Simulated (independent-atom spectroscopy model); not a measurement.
# Cd₂SnO₄: microprobe k-ratios

Material: Cd₂SnO₄, density 7.729 g/cm³ (from a cell in the Crystallography Open Database). k-ratios are calculated against notional pure-element standards by Monte Carlo with 8000 tracks; absorption is included, secondary fluorescence is not, and H to Be give no line. Absorption of lines under 1 keV comes from tables that are poor there, so their k-ratios are uncertain by tens of per cent; lines near an edge of the matrix are ill-defined too.

Beam 15 keV at normal incidence, take-off angle 52.5°.

```
 line  mass share (%)  k-ratio  k / mass fraction  escaping fraction  mean depth (nm)
Cd Lα            55.2    0.523               0.95               0.91              210
Sn Lα            29.1    0.274               0.94               0.93              200
 O Kα            15.7   0.0556               0.35               0.19              250
```

Run: 0.62 s of CPU time on 1 thread of Intel(R) Xeon(R) Processor @ 2.60GHz (shared host), peak memory 0.87 GiB. The time includes the standards where they had not yet been cached.
